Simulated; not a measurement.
Cd15CuTe16: frames of a relaxation, Cu_Cd, charge +0, atoms relaxed at the host's cell

Computed with a plane-wave PAW code (scalar-relativistic, PAW set soft_2): PBEsol, collinear spin, 420 eV cutoff, k-mesh 2×2×2 shifted by half a step.

Positions in Å and forces in eV/Å; free energies count from the last frame.

```
32
Lattice="6.491 -6.491 6.491 -6.491 6.491 6.491 -6.491 -6.491 -6.491" Properties=species:S:1:pos:R:3:forces:R:3 pbc="T T T" step=1 dE=0.468eV
Cu   -3.246   -3.246    0.000    0.000    0.000    0.000
Cd    0.000   -3.246    3.246   -0.040    0.037   -0.040
Cd    3.246   -3.246    6.491    0.000    0.000    0.000
Cd   -6.491    0.000    0.000    0.040   -0.040   -0.037
Cd   -3.246    0.000    3.246    0.037   -0.040   -0.040
Cd    0.000   -9.737    3.246    0.040    0.037    0.040
Cd   -3.246   -3.246    6.491    0.000    0.000    0.000
Cd    0.000    0.000    6.491    0.040    0.040    0.037
Cd   -3.246   -6.491    3.246   -0.037    0.040   -0.040
Cd   -6.491    3.246    3.246   -0.040   -0.037    0.040
Cd    0.000   -6.491    0.000   -0.040    0.040   -0.037
Cd   -3.246    3.246    6.491    0.000    0.000    0.000
Cd    3.246   -6.491    3.246   -0.037   -0.040    0.040
Cd   -6.491   -3.246    3.246    0.040   -0.037   -0.040
Cd    0.000    0.000    0.000   -0.040   -0.040    0.037
Cd   -3.246   -6.491   -3.246    0.037    0.040    0.040
Te   -1.623   -4.868   -1.623   -0.496    0.496    0.496
Te    1.623   -4.868    1.623    0.003    0.009   -0.009
Te    4.868   -4.868    4.868   -0.009    0.003    0.009
Te   -4.868   -1.623   -1.623    0.496   -0.496    0.496
Te   -1.623   -1.623    1.623   -0.496   -0.496   -0.496
Te   -4.868   -4.868   -4.868    0.009    0.009   -0.003
Te   -1.623   -4.868    4.868   -0.009    0.009    0.003
Te    1.623   -1.623    4.868    0.009   -0.003    0.009
Te   -1.623   -8.114    1.623   -0.009   -0.003   -0.009
Te   -4.868    1.623    1.623    0.009    0.003   -0.009
Te   -4.868   -1.623    4.868    0.009   -0.009    0.003
Te   -1.623    1.623    4.868   -0.003    0.009    0.009
Te   -1.623   -1.623    8.114   -0.009   -0.009   -0.003
Te   -4.868   -4.868    1.623    0.496    0.496   -0.496
Te   -4.868    4.868    4.868    0.003   -0.009    0.009
Te   -8.114   -1.623    1.623   -0.003   -0.009   -0.009
```

```
32
Lattice="6.491 -6.491 6.491 -6.491 6.491 6.491 -6.491 -6.491 -6.491" Properties=species:S:1:pos:R:3:forces:R:3 pbc="T T T" step=2 dE=0.026eV
Cu   -3.246   -3.246    0.000    0.000    0.000    0.000
Cd   -0.026   -3.229    3.219   -0.054    0.062   -0.054
Cd    3.246   -3.246    6.491    0.000    0.000    0.000
Cd   -6.465   -0.026   -0.017    0.054   -0.054   -0.062
Cd   -3.229   -0.026    3.219    0.062   -0.054   -0.054
Cd    0.026   -9.720    3.272    0.054    0.062    0.054
Cd   -3.246   -3.246    6.491    0.000    0.000    0.000
Cd    0.026    0.026    6.508    0.054    0.054    0.062
Cd   -3.263   -6.465    3.219   -0.062    0.054   -0.054
Cd   -6.517    3.229    3.272   -0.054   -0.062    0.054
Cd   -0.026   -6.465   -0.017   -0.054    0.054   -0.062
Cd   -3.246    3.246    6.491    0.000    0.000    0.000
Cd    3.229   -6.517    3.272   -0.062   -0.054    0.054
Cd   -6.465   -3.263    3.219    0.054   -0.062   -0.054
Cd   -0.026   -0.026    0.017   -0.054   -0.054    0.062
Cd   -3.229   -6.465   -3.219    0.062    0.054    0.054
Te   -1.737   -4.754   -1.509   -0.034    0.034    0.034
Te    1.621   -4.870    1.624    0.010   -0.047    0.047
Te    4.870   -4.870    4.867    0.047    0.010   -0.047
Te   -4.754   -1.737   -1.509    0.034   -0.034    0.034
Te   -1.737   -1.737    1.509   -0.034   -0.034   -0.034
Te   -4.870   -4.870   -4.866   -0.047   -0.047   -0.010
Te   -1.621   -4.870    4.866    0.047   -0.047    0.010
Te    1.621   -1.621    4.867   -0.047   -0.010   -0.047
Te   -1.621   -8.112    1.624    0.047   -0.010    0.047
Te   -4.870    1.621    1.624   -0.047    0.010    0.047
Te   -4.870   -1.621    4.866   -0.047    0.047    0.010
Te   -1.621    1.621    4.867   -0.010   -0.047   -0.047
Te   -1.621   -1.621    8.116    0.047    0.047   -0.010
Te   -4.754   -4.754    1.509    0.034    0.034   -0.034
Te   -4.870    4.870    4.867    0.010    0.047   -0.047
Te   -8.112   -1.621    1.624   -0.010    0.047    0.047
```

```
32
Lattice="6.491 -6.491 6.491 -6.491 6.491 6.491 -6.491 -6.491 -6.491" Properties=species:S:1:pos:R:3:forces:R:3 pbc="T T T" step=4 dE=0.000eV
Cu   -3.246   -3.246    0.000    0.000    0.000    0.000
Cd   -0.047   -3.223    3.199    0.001   -0.002    0.001
Cd    3.246   -3.246    6.491    0.000    0.000    0.000
Cd   -6.444   -0.047   -0.023   -0.001    0.001    0.002
Cd   -3.223   -0.047    3.199   -0.002    0.001    0.001
Cd    0.047   -9.714    3.292   -0.001   -0.002   -0.001
Cd   -3.246   -3.246    6.491    0.000    0.000    0.000
Cd    0.047    0.047    6.514   -0.001   -0.001   -0.002
Cd   -3.268   -6.444    3.199    0.002   -0.001    0.001
Cd   -6.538    3.223    3.292    0.001    0.002   -0.001
Cd   -0.047   -6.444   -0.023    0.001   -0.001    0.002
Cd   -3.246    3.246    6.491    0.000    0.000    0.000
Cd    3.223   -6.538    3.292    0.002    0.001   -0.001
Cd   -6.444   -3.268    3.199   -0.001    0.002    0.001
Cd   -0.047   -0.047    0.023    0.001    0.001   -0.002
Cd   -3.223   -6.444   -3.199   -0.002   -0.001   -0.001
Te   -1.752   -4.739   -1.493    0.002   -0.002   -0.002
Te    1.624   -4.882    1.637    0.003   -0.001    0.001
Te    4.882   -4.867    4.854    0.001    0.003   -0.001
Te   -4.739   -1.752   -1.493   -0.002    0.002   -0.002
Te   -1.752   -1.752    1.493    0.002    0.002    0.002
Te   -4.882   -4.882   -4.869   -0.001   -0.001   -0.003
Te   -1.609   -4.882    4.869    0.001   -0.001    0.003
Te    1.609   -1.624    4.854   -0.001   -0.003   -0.001
Te   -1.609   -8.115    1.637    0.001   -0.003    0.001
Te   -4.882    1.624    1.637   -0.001    0.003    0.001
Te   -4.882   -1.609    4.869   -0.001    0.001    0.003
Te   -1.624    1.609    4.854   -0.003   -0.001   -0.001
Te   -1.609   -1.609    8.113    0.001    0.001   -0.003
Te   -4.739   -4.739    1.493   -0.002   -0.002    0.002
Te   -4.867    4.882    4.854    0.003    0.001   -0.001
Te   -8.115   -1.609    1.637   -0.003    0.001    0.001
```

Caveats: a carrier lies in a band of the host or at its edge, so the energy may hold band filling.

Cost: 5 timed runs behind this took 2 s to 5 min of wall time each (median 13 s), on 8 threads of Arm Neoverse V1. For example: PBEsol cell relaxation (2 atoms), 3.6 s; PBEsol phonon run, 13 s; PBEsol single point (32 atoms), 23 s; PBEsol relaxation (32 atoms), 5 min. Launch command: `dft run input.yaml --threads 8 --pin off --max-ram 16384MiB --backend cpu --events-out ev --progress --plain --runs-dir out`. This isn't a like-for-like benchmark. The machines were shared, so the times are rough. The program was a development build.
